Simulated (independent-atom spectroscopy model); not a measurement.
**Neutron scattering length density of YB₂Ir₃**

Material: YB₂Ir₃, density 14.425 g/cm³ (from a cell in the Crystallography Open Database). Calculated from tabulated bound coherent scattering lengths (real part) and cross sections, with absorption scaled as 1/v; nuclear scattering only. The compound holds a resonant absorber, so the scattering length and the 1/v rule are uncertain.

Wavelength 4.75 Å.

- Scattering length density: 6.34 × 10⁻⁶ Å⁻²
- Absorption coefficient: 93.9 cm⁻¹
- Incoherent coefficient: 0.0449 cm⁻¹
- N × coherent cross section (no crystal structure): 0.720 cm⁻¹
- 1/e length, absorption and incoherent: 0.106 mm
- X-ray scattering length density at Cu Kα (rₑNΣf₁, Henke): 95.0 × 10⁻⁶ Å⁻²
